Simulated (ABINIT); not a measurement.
# CuNi (R-3m) in ABINIT: reference runs

Aim: a first look at CuNi with PBE, on the cell as given.

Everything below comes from runs of ABINIT 10.8.3 (patched build). Logs are shortened: lines on timing, memory, paths and dates and some standing lists are left out, and cuts for length are marked. The log counts tension as positive stress, the text compression.

## (1) Starting point

Symmetry: R-3m, No. 166, trigonal system. Conventional cell: a = 2.478 Å, b = 2.478 Å, c = 12.215 Å, α = 90.00°, β = 90.00°, γ = 120.00°. Around Cu (site symmetry -3m) lie 6 Cu at 2.48 Å and 6 Ni at 2.49 Å. Around Ni (site symmetry -3m) lie 6 Ni at 2.48 Å and 6 Cu at 2.49 Å.

The cell comes from a database or a generator and needn't be the stable form of this composition.

## (2) Single point, PBE, collinear spin, ferromagnetic start

Input file run.abi:

```
# Pseudopotentials
pp_dirpath "./"
pseudos "Cu.GGA_PBE-JTH.xml, Ni.GGA_PBE-JTH.xml"

# Structure
acell 8.1552200356 8.1552200356 8.1552200356
rprim
     0.2870975449     0.1657558448     0.9434511114
    -0.2870975449     0.1657558448     0.9434511114
     0.0000000000    -0.3315116896     0.9434511114
ntypat 2
znucl 29 28
natom 2
typat 1 2
xred
     0.0000000000     0.0000000000     0.0000000000
     0.5000000000     0.5000000000     0.5000000000

# Plane-wave basis
ecut 1115.666836 eV
pawecutdg 63.0
pawxcdev 0

# k points
kptopt 1
ngkpt 12 12 12
nshiftk 1
shiftk 0.0 0.0 0.0

# Exchange and correlation
ixc 11

# Bands and occupations
nband 23
occopt 3
tsmear 0.05 eV

# Spin
nsppol 2
spinat
     0.0000000000     0.0000000000     0.6000000000
     0.0000000000     0.0000000000     1.0000000000

# SCF cycle
nstep 100
tolvrs 1.0e-9

# Output
iomode 3
prtwf 0
prteig 0
prtebands 0
enunit 1
prtden 1
prtvha 1
prtvclmb 1
prtpot 1
```

Potentials or basis: JTH PAW PBE v2.0.

Launch:

```console
$ abinit run.abi > log 2>&1
```

run.abo:

```text
.Version 10.8.3 of ABINIT
 Symmetries : space group R-3 m (#166); Bravais hR (rhombohedral)
================================================================================
 Values of the parameters that define the memory need of the present run
     intxc =       0    ionmov =       0      iscf =      17    lmnmax =      18
     lnmax =       6     mgfft =      48  mpssoang =       3    mqgrid =    3001
     natom =       2  nloc_mem =       2    nspden =       2   nspinor =       1
    nsppol =       2      nsym =      12    n1xccc =       1    ntypat =       2
    occopt =       3   xclevel =       2
       mpw =        1848          nfft =      110592          nkpt =         189
 PAW method is used; the additional fine FFT grid is defined by:
   mgfftf=        60    nfftf =    216000
================================================================================
================================================================================

--------------------------------------------------------------------------------
------------- Echo of variables that govern the present computation ------------
--------------------------------------------------------------------------------
 -outvars: echo values of preprocessed input variables --------
            acell      8.1552200356E+00  8.1552200356E+00  8.1552200356E+00 Bohr
              amu      6.35460000E+01  5.86900000E+01
             ecut      4.10000000E+01 Hartree
           enunit           1
                       outvar_i_n : Printing only first  50 k-points.
              ixc          11
                       outvar_i_n : Printing only first  50 k-points.
         kptrlatt       12    0    0      0   12    0      0    0   12
          kptrlen      5.61922476E+01
            natom           2
            nband          23
            ngfft          48      48      48
          ngfftdg          60      60      60
             nkpt         189
           nspden           2
           nsppol           2
            nstep         100
             nsym          12
           ntypat           2
                       prtocc : prtvol=0, do not print more k-points.
                       1.000000  1.000000  1.000000  1.000000  1.000000  1.000000
                       1.000000  1.000000  1.000000  1.000000  1.000000  1.000000
                       1.000000  1.000000  1.000000  1.000000  1.000000  1.000000
                       1.000000  0.000000  0.000000  0.000000  0.000000
                       1.000000  1.000000  1.000000  1.000000  1.000000  1.000000
                       1.000000  1.000000  1.000000  1.000000  1.000000  1.000000
                       1.000000  1.000000  1.000000  1.000000  1.000000  1.000000
                       1.000000  0.000000  0.000000  0.000000  0.000000
                       1.000000  1.000000  1.000000  1.000000  1.000000  1.000000
                       1.000000  1.000000  1.000000  1.000000  1.000000  1.000000
                       1.000000  1.000000  1.000000  1.000000  1.000000  1.000000
                       1.000000  0.000000  0.000000  0.000000  0.000000
                       1.000000  1.000000  1.000000  1.000000  1.000000  1.000000
                       1.000000  1.000000  1.000000  1.000000  1.000000  1.000000
                       1.000000  1.000000  1.000000  1.000000  1.000000  1.000000
                       1.000000  0.000000  0.000000  0.000000  0.000000
                       1.000000  1.000000  1.000000  1.000000  1.000000  1.000000
[... 168 lines left out ...]
                       1.000000  1.000000  1.000000  1.000000  1.000000  1.000000
                       1.000000  1.000000  1.000000  1.000000  1.000000  1.000000
                       1.000000  0.000000  0.000000  0.000000  0.000000
                       1.000000  1.000000  1.000000  1.000000  1.000000  1.000000
                       1.000000  1.000000  1.000000  1.000000  1.000000  1.000000
                       1.000000  1.000000  1.000000  1.000000  1.000000  1.000000
                       1.000000  0.000000  0.000000  0.000000  0.000000
                       1.000000  1.000000  1.000000  1.000000  1.000000  1.000000
                       1.000000  1.000000  1.000000  1.000000  1.000000  1.000000
                       1.000000  1.000000  1.000000  1.000000  1.000000  1.000000
                       1.000000  0.000000  0.000000  0.000000  0.000000
                       1.000000  1.000000  1.000000  1.000000  1.000000  1.000000
                       1.000000  1.000000  1.000000  1.000000  1.000000  1.000000
                       1.000000  1.000000  1.000000  1.000000  1.000000  1.000000
                       1.000000  0.000000  0.000000  0.000000  0.000000
                       prtocc : prtvol=0, do not print more k-points.
           occopt           3
        pawecutdg      6.30000000E+01 Hartree
         pawxcdev           0
        prtebands           0
           prteig           0
           prtpot           1
         prtvclmb           1
           prtvha           1
[... 134 lines left out ...]
- [ -2.88827153E-04,   0.00000000E+00,   0.00000000E+00, ]
- [  0.00000000E+00,  -2.88827114E-04,   0.00000000E+00, ]
- [  0.00000000E+00,   0.00000000E+00,  -3.11232541E-04, ]
pressure_GPa:   8.7173E+00
xred      :
- [  0.0000E+00,   0.0000E+00,   0.0000E+00, Cu]
- [  5.0000E-01,   5.0000E-01,   5.0000E-01, Ni]
cartesian_forces: # hartree/bohr
- [ -0.00000000E+00,  -0.00000000E+00,  -0.00000000E+00, ]
- [ -0.00000000E+00,  -0.00000000E+00,  -0.00000000E+00, ]
force_length_stats: {min:   0.00000000E+00, max:   0.00000000E+00, mean:   0.00000000E+00, }
...

 Integrated electronic and magnetization densities in atomic spheres:
 ------------------------------------------------------------------------------------------------------------
 Radius=ratsph(iatom), smearing ratsm=  0.0000. Diff(up-dn)=approximate z local magnetic moment.
    Atom    Radius    up_density   dn_density  Total(up+dn)  Diff(up-dn)
    1 Cu   2.00090     8.709863     8.709863     17.419726    -0.000000
    2 Ni   1.81432     7.932931     7.932927     15.865858     0.000004
 ------------------------------------------------------------------------------------------------------------
  Sum:                16.642794    16.642791     33.285585     0.000003
 Total magnetization (from the atomic spheres):                0.000003
 Total magnetization (exact up - dn):                          0.000003

================================================================================

 ----iterations are completed or convergence reached----

 Mean square residual over all n,k,spin=   13.823E-08; max=  26.556E-05
 reduced coordinates (array xred) for    2 atoms
       0.000000000000      0.000000000000      0.000000000000
       0.500000000000      0.500000000000      0.500000000000
 rms dE/dt=  0.0000E+00; max dE/dt=  0.0000E+00; dE/dt below (all hartree)
    1       0.000000000000      0.000000000000      0.000000000000
    2       0.000000000000      0.000000000000      0.000000000000

 cartesian coordinates (angstrom) at end:
    1      0.00000000000000     0.00000000000000     0.00000000000000
    2      0.00000000000000    -0.00000000000000     6.10727499145066

 cartesian forces (hartree/bohr) at end:
    1     -0.00000000000000    -0.00000000000000    -0.00000000000000
    2     -0.00000000000000    -0.00000000000000    -0.00000000000000
 frms,max,avg= 0.0000000E+00 0.0000000E+00   0.000E+00  0.000E+00  0.000E+00 h/b

 cartesian forces (eV/Angstrom) at end:
    1     -0.00000000000000    -0.00000000000000    -0.00000000000000
    2     -0.00000000000000    -0.00000000000000    -0.00000000000000
 frms,max,avg= 0.0000000E+00 0.0000000E+00   0.000E+00  0.000E+00  0.000E+00 e/A
 length scales=  8.155220035600  8.155220035600  8.155220035600 bohr
              =  4.315556589811  4.315556589811  4.315556589811 angstroms
 Fermi (or HOMO) energy (eV) =   9.66540   Average Vxc (eV)= -12.86352
 Eigenvalues (   eV  ) for nkpt= 189  k points, SPIN UP:
 kpt#   1, nband= 23, wtk=  0.00058, kpt=  0.0000  0.0000  0.0000 (reduced coord)
-102.88145  -93.24906  -60.25435  -60.18557  -60.18557  -53.61699  -53.61699  -53.51055
   0.24696    4.71764    6.75607    6.75607    7.33193    7.33193    7.33717    8.33091
   8.33091    8.97828    9.39736    9.39736   14.92499   31.94690   33.41981
 prteigrs : prtvol=0 or 1, do not print more k-points.

 Eigenvalues (   eV  ) for nkpt= 189  k points, SPIN DOWN:
 kpt#   1, nband= 23, wtk=  0.00058, kpt=  0.0000  0.0000  0.0000 (reduced coord)
-102.88145  -93.24905  -60.25435  -60.18557  -60.18557  -53.61698  -53.61698  -53.51054
   0.24696    4.71764    6.75607    6.75607    7.33193    7.33193    7.33717    8.33091
   8.33091    8.97828    9.39736    9.39736   14.92499   31.94690   33.41978
 prteigrs : prtvol=0 or 1, do not print more k-points.

--- !EnergyTerms
iteration_state     : {dtset: 1, }
comment             : Components of total free energy in Hartree
kinetic             :  3.99814823326558E+01
hartree             :  7.91657812595929E+01
xc                  : -9.44023122096207E+00
Ewald energy        : -2.36529243599520E+02
psp_core            :  1.49925483340898E+01
local_psp           : -2.18937037144269E+02
PAW spherical_terms : -3.80634301078502E+01
internal            : -3.68830130146263E+02
'-kT*entropy'       : -4.27607575614335E-04
total_energy        : -3.68830557753838E+02
total_energy_eV     : -1.00363907663603E+04
...

--- !EnergyTermsDC
iteration_state     : {dtset: 1, }
comment             : '"Double-counting" decomposition of free energy'
band_energy         : -3.40329710943248E+01
Ewald energy        : -2.36529243599520E+02
psp_core            :  1.49925483340898E+01
xc_dc               : -7.63503862851262E+01
PAW spherical_terms : -3.69100752879963E+01
internal            : -3.68830127932877E+02
'-kT*entropy'       : -4.27607575614335E-04
total_energy_dc     : -3.68830555540453E+02
total_energy_dc_eV  : -1.00363907061310E+04
...

--- !EnergyTermsWithPAWCore
iteration_state     : {dtset: 1, }
comment             : 'Components of total free energy, including PAW core contributions'
Total energy        : -3.17578129503558E+03
Total energy DC     : -3.17578129282220E+03
Total energy (eV)   : -8.64174114519749E+04
Total energy DC (eV): -8.64174113917457E+04
...

 Cartesian components of stress tensor (hartree/bohr^3)
  sigma(1 1)= -2.88827153E-04  sigma(3 2)=  0.00000000E+00
  sigma(2 2)= -2.88827114E-04  sigma(3 1)=  0.00000000E+00
  sigma(3 3)= -3.11232541E-04  sigma(2 1)=  0.00000000E+00

-Cartesian components of stress tensor (GPa)         [Pressure=  8.7173E+00 GPa]
- sigma(1 1)= -8.49758823E+00  sigma(3 2)=  0.00000000E+00
- sigma(2 2)= -8.49758708E+00  sigma(3 1)=  0.00000000E+00
- sigma(3 3)= -9.15677748E+00  sigma(2 1)=  0.00000000E+00

== END DATASET(S) ==============================================================
================================================================================

 -outvars: echo values of variables after computation  --------
            acell      8.1552200356E+00  8.1552200356E+00  8.1552200356E+00 Bohr
           etotal     -3.6883055554E+02
            fcart     -0.0000000000E+00 -0.0000000000E+00 -0.0000000000E+00
                      -0.0000000000E+00 -0.0000000000E+00 -0.0000000000E+00
            rprim      2.8709754490E-01  1.6575584480E-01  9.4345111140E-01
                      -2.8709754490E-01  1.6575584480E-01  9.4345111140E-01
                       0.0000000000E+00 -3.3151168960E-01  9.4345111140E-01
           strten     -2.8882715339E-04 -2.8882711426E-04 -3.1123254051E-04
                       0.0000000000E+00  0.0000000000E+00  0.0000000000E+00
           xangst      0.0000000000E+00  0.0000000000E+00  0.0000000000E+00
                       4.8723421984E-17 -3.8083502214E-17  6.1072749915E+00
             xred      0.0000000000E+00  0.0000000000E+00  0.0000000000E+00
                       5.0000000000E-01  5.0000000000E-01  5.0000000000E-01
 Calculation completed.
```

It took 34 min on 1 thread of Arm Neoverse V1, shared host; peak memory 0.59 GiB.

Results:

| Property | Result |
| --- | --- |
| Free energy | -10036.3907 eV |
| Pressure | 8.7 GPa |
| Band gap on the k mesh | none (metal or under the smearing width) |
| Net moment | 0.00 μB per cell |
| Valence electrons inside the program's atomic spheres | Cu 17.42; Ni 15.87 |

Stress tensor (GPa, compression positive):
```
8.50 0.00 0.00
0.00 8.50 0.00
0.00 0.00 9.16
```

Caveat: small starting moments can end in a higher magnetic state in this program.
